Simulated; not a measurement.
# What moves the pressure of ZrS?

```
CELL_PARAMETERS angstrom
0.00000 2.62351 2.62351
2.62351 0.00000 2.62351
2.62351 2.62351 0.00000
ATOMIC_POSITIONS crystal
Zr 0.00000 0.00000 0.00000
S 0.50000 0.50000 0.50000
```

Atom numbers follow the list: Zr1, S2.

The cell is the one relaxed in the Materials Project (mp-1925), not relaxed further here; entries there can be hypothetical.

All numbers below come from an electronic-structure code, DFT, PBE, all-electron LAPW, scalar-relativistic.

Numerical set-up: a Γ-centred 11×11×11 k mesh, Fermi–Dirac smearing of 0.05 eV, basis error target 0.5 meV/atom, no spin polarisation.

In this reference run the pressure is -1.3 GPa (positive in compression). Each change below is made alone, on the same k mesh, with fractional coordinates held unless an atom is moved; x, y and z are the Cartesian axes.

Question: One change shifts the pressure by +1.0 GPa. Which?
A. spin-orbit coupling on
B. volume scaled by 0.98
C. functional r2scan
D. volume scaled by 1.02
E. no relativity
F. functional pbesol

Answer: E. The others give: volume scaled by 0.98, +2.7 GPa; functional pbesol, -4.8 GPa; functional r2scan, -0.4 GPa; volume scaled by 1.02, -2.4 GPa; spin-orbit coupling on, 0.0 GPa.

Run times: 7 timed runs behind this (inputs of 2 atoms) took 12 s to 2.6 min of wall time each (median 16 s), on one thread of Arm Neoverse V1 (where recorded). Launch command of the longest: `dft run input.yaml --threads 1 --pin off --max-ram 2048MiB --backend cpu --events-out ev --progress --plain --runs-dir out`. Some hosts were shared, so the times are rough. The program was a development build.
